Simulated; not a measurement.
input.yaml

```yaml
crystal:
  lattice:
    - [3.6765358, -0.2226, 0.2226]
    - [-0.2226, 3.6765358, 0.2226]
    - [0.2226, 0.2226, 3.6765358]
  atoms:
    - { symbol: Cu, position: [0.0, 0.5, 0.5] }
    - { symbol: Cu, position: [0.5, 0.0, 0.5] }
    - { symbol: Cu, position: [0.5, 0.5, 0.0] }
    - { symbol: Pt, position: [0.0, 0.0, 0.0] }
basis:
  ecutwfc: 420
kpoints:
  mp_grid: { grid: [12, 12, 12] }
hamiltonian:
  xc: pbe
scf:
  occupations: { method: gaussian, width: 0.1 }
output:
  forces: true
  stress: true
  eigenvalues: true
```

It can be run as
```bash
dft run input.yaml --threads 1 --pin off --backend cpu --events-out ev --progress --plain --runs-dir out  # memory cap (--max-ram) not shown
```

The calculation used DFT PBE, scalar-relativistic, plane waves, PAW.

Part of what the program printed, abridged:

```
Pseudopotentials: kind: paw
Pseudopotential: Cu, paw, valence charge 19, recommended cutoff 420 eV (normal)
Pseudopotential: Pt, paw, valence charge 18, recommended cutoff 420 eV (normal)
Functional definition: PBE
Crystal: 4 atoms, lattice volume = 49.127 Å³
Basis set: ecut = 420 eV, 979 PW (Γ), exchange–correlation on 50×50×50 points (8 copies of the dense FFT grid, shifted against one another)
Bands: 45, of which v1, the nominal top of the filled ones, is band 38 counted from 1 (37 counted from 0)
Symmetry: 12 space group operations
Space group: R-3m (ITA 166), of the structure as read, at distance tolerance 3.7e-5 Å
k-points: 189 of 1728
Initial density: superposition of atomic densities (neutral atoms: chi_scale 0, normalization atom), corrected by the library's trained network
Initial wavefunctions: pseudopotential atomic-orbital guess
Functional: x = pbe(κ = 0.804, μ = 0.21951497), c = pbe(β = 0.06672455)
SCF iter   1: F=—  HF=-32398.350311 eV  |F-HF|=—  |Δ(HF+E_count)|=         —  Δρ=3.09e-3  dr2=3.12e-3  ethr=1.77e-3  ⟨swp⟩=5.5  Hψ=27910  notcnv=0  defer=105
SCF iter   2: F=—  HF=-32398.350753 eV  |F-HF|=—  |Δ(HF+E_count)|=   4.42e-4  Δρ=1.65e-3  dr2=9.30e-4  ethr=4.16e-6  ⟨swp⟩=2.0  Hψ=14167  notcnv=0  defer=110
SCF iter   3: F=—  HF=-32398.350655 eV  |F-HF|=—  |Δ(HF+E_count)|=   9.82e-5  Δρ=3.11e-4  dr2=4.62e-5  ethr=1.24e-6  ⟨swp⟩=2.1  Hψ=11991  notcnv=0  defer=110
SCF iter   4: F=—  HF=-32398.350649 eV  |F-HF|=—  |Δ(HF+E_count)|=   6.29e-6  Δρ=2.10e-4  dr2=1.31e-5  ethr=6.17e-8  ⟨swp⟩=2.1  Hψ=12378  notcnv=0  defer=110
SCF iter   5: F=—  HF=-32398.350646 eV  |F-HF|=—  |Δ(HF+E_count)|=   2.85e-6  Δρ=6.27e-5  dr2=2.23e-6  ethr=1.75e-8  ⟨swp⟩=2.1  Hψ=12096  notcnv=0  defer=110
SCF iter   6: F=—  HF=-32398.350645 eV  |F-HF|=—  |Δ(HF+E_count)|=   5.74e-7  Δρ=1.74e-5  dr2=2.36e-7  ethr=2.98e-9  ⟨swp⟩=2.0  Hψ=11063  notcnv=0  defer=110
SCF iter   7: F=-32398.350645 eV  HF=-32398.350645 eV  |F-HF|=1.56e-8  |Δ(HF+E_count)|=   5.55e-8  Δρ=6.33e-6  dr2=2.57e-8  ethr=1.33e-10  ⟨swp⟩=7.7  Hψ=35473  notcnv=0
SCF 1 converged in 7 iterations: F = -32398.350645 eV  dr2 = 2.57e-8
SCF converged after 7 iterations
Free energy (F): -32398.350645 eV
Harris-Foulkes:  -32398.350645 eV  (|F-HF|=1.56e-8)
Internal energy: -32398.345312 eV  (E = F + TS)
E sigma→0 (E₀):  -32398.347979 eV
Entropy (-TS):   -0.005333 eV (-1.333 meV/atom)
Fermi energy:    19.150475 eV
--- Per-component energies (eV) ---
  E_band       = -1130.282223
  E_kinetic    = 1543.760711
  E_local      = -13667.115080  (includes V_loc(G=0)·N_el)
  E_nonlocal   = 1372.847154
  E_hartree    = 5960.351992
  E_xc         = -532.805587
  E_vxc        = -652.742773  (∫ρ·V_xc dr)
  E_paw        = -14444.802927  (= ΣΔE_a)
  E_vpaw       = -1647.747731  (= ΣTr[D̂ρ^β])
  E_aug_tail   = 0.001071  (compensation charges beyond the density's cutoff)
  E_ewald      = -12630.582647
  E_smearing   = -0.005333  (= −TS)
--- Forces (eV/Å), atoms counted from 1 ---
  atom   1  Cu     0.00000000     0.00000000     0.00000000
  atom   2  Cu     0.00000000     0.00000000     0.00000000
  atom   3  Cu     0.00000000     0.00000000     0.00000000
  atom   4  Pt     0.00000000     0.00000000     0.00000000
--- Stress (GPa, compression-positive) ---
       16.828758      10.491702     -10.491702
       10.491702      16.828758     -10.491702
      -10.491702     -10.491702      16.828758
  P = ⅓ Tr σ = 16.8288 GPa (168.288 kbar)
--- Band table (eV; the first three rows and the last of 189) ---
  k-point 0: bands = ["-93.1909", "-93.1762", "-93.1762", "-78.8591", "-50.6568", "-50.6568", "-50.5798", "-50.5507", "-50.5327", "-50.5327", "-50.5286", "-50.5046", "-50.5046", "-33.1688", "-33.0931", "-33.0931", "9.5501", "13.3721", "13.3721", "14.1270", "14.2136", "14.2136", "14.5396", "15.6926", "15.6926", "17.0340", "17.3698", "17.3698", "17.5572", "17.7258", "17.7258", "18.0592", "18.4131", "18.4131", "18.7768", "19.1832", "19.1832", "20.9789", "20.9789", "21.3492", "26.8298", "28.4185", "28.5563", "28.5563", "29.9061"]
  k-point 1: bands = ["-93.1907", "-93.1764", "-93.1762", "-78.8591", "-50.6564", "-50.6552", "-50.5803", "-50.5502", "-50.5328", "-50.5327", "-50.5290", "-50.5055", "-50.5050", "-33.1691", "-33.0935", "-33.0932", "9.6418", "13.4134", "13.4157", "14.1595", "14.2396", "14.2517", "14.5619", "15.6925", "15.7225", "17.0235", "17.3429", "17.3705", "17.5306", "17.6558", "17.6878", "17.9985", "18.3484", "18.3551", "18.6256", "18.9751", "19.0989", "20.6611", "21.2999", "21.5479", "27.0833", "28.1605", "28.7236", "28.8468", "29.7448"]
  k-point 2: bands = ["-93.1900", "-93.1771", "-93.1762", "-78.8591", "-50.6552", "-50.6506", "-50.5819", "-50.5489", "-50.5335", "-50.5326", "-50.5302", "-50.5081", "-50.5062", "-33.1700", "-33.0947", "-33.0934", "9.9130", "13.5158", "13.5397", "14.2552", "14.3159", "14.3661", "14.6297", "15.6885", "15.8117", "16.9916", "17.2638", "17.3496", "17.4076", "17.4351", "17.5622", "17.8974", "18.1306", "18.1811", "18.3264", "18.5987", "19.0035", "19.7059", "22.0078", "22.2560", "27.4312", "27.7063", "28.8914", "28.9567", "30.2677"]
  k-point 188: bands = ["-93.1845", "-93.1845", "-93.1744", "-78.8588", "-50.6785", "-50.6146", "-50.6146", "-50.5573", "-50.5289", "-50.5289", "-50.5155", "-50.5155", "-50.4967", "-33.1733", "-33.1004", "-33.1004", "13.1443", "13.1443", "13.3109", "14.1040", "15.3729", "15.3729", "15.7923", "15.9255", "15.9255", "17.0020", "17.0020", "17.0230", "17.4266", "17.6635", "17.6635", "17.8060", "18.0574", "18.0574", "18.1742", "18.1742", "18.5469", "18.6398", "18.6398", "20.6303", "22.4516", "24.2560", "24.2560", "27.4200", "36.0576"]
```

Self-consistency was reached.

Spin–orbit coupling is left out, which can shift energies with elements as heavy as these.

The PBE single point behind this (4 atoms in its input) took 14 s on one thread (processor not recorded). The program was a development build.
